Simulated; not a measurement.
**TaRu: the effect of functional**

Crystal: TaRu.

```xyz
2
Lattice="1.6541 -2.3416 0.0000 1.6541 2.3416 0.0000 0.0000 0.0000 4.1624" Properties=species:S:1:pos:R:3 pbc="T T T"
Ta    1.6541    0.0000    2.0812
Ru    0.0000    0.0000    0.0000
```

The cell comes from a database or a generator and needn't be the stable form of this composition.

Alike in all runs:

* Program: an electronic-structure code
* Task: band structure
* Potentials or basis: all-electron LAPW, scalar-relativistic
* Cutoff: 296 eV (chosen from the basis error)
* Basis error allowed: 0.001 eV/atom
* k mesh: 10 × 10 × 7
* Occupations: fermi-dirac, width 0.05 eV
* Spin: no spin polarisation

```csv
functional,pressure (GPa)
PBEsol,-8.7
LDA,?
r2SCAN,-5.1
```

Task: What does the run with functional LDA give?

Result: Pressure -13.9 GPa.

Timing: 3 timed runs behind this (inputs of 2 atoms) took 26 to 84 s of wall time each, on one thread of AMD EPYC 9R45 (Zen 5) or Intel Xeon Platinum 8259CL (Skylake/Cascade Lake). The hosts were shared, and the program was a development build.
